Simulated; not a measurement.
Method: DFT PBE, scalar-relativistic, plane waves, PAW. Settings: cutoff 420 eV, Γ-centred meshes no coarser than 0.19 Å⁻¹ for metals and 0.3 Å⁻¹ for insulators (2π included), Gaussian smearing.

All energies are static (0 K, no zero-point motion). Larger cells and other orderings weren't all tried, so the list isn't exhaustive. For metals, differences of a few meV/atom aren't resolved. No run is spin-polarised.

5 distinct structures were compared, and only named types are asked about.

**Question.** Which is lower for BaGe3, the Cu3Au (L1_2) or the TiAl3 (D0_22) structure, and by how much?

**Answer.** The Cu3Au (L1_2) structure, by 58 meV/atom. It takes 25.0 Å³/atom against 25.1.

**Question.** Which is lower for BaGe3, the Ni3Sn (D0_19) or the Cu3Au (L1_2) structure, and by how much?

**Answer.** The Ni3Sn (D0_19) structure, by 333 meV/atom. It takes 25.9 Å³/atom against 25.0.

**Question.** Which is lower for BaGe3, the Ni3Sn (D0_19) or the TiAl3 (D0_22) structure, and by how much?

**Answer.** The Ni3Sn (D0_19) structure, by 391 meV/atom. It takes 25.9 Å³/atom against 25.1.

Time and hardware: 7 of the runs behind this (PBE cell relaxation) took 25 s to 5.4 min of wall time each (median 53 s), on 1 to 4 threads of various Arm Neoverse and Intel Xeon processors (where recorded). Some hosts were shared, so the times are rough. The program was a development build.
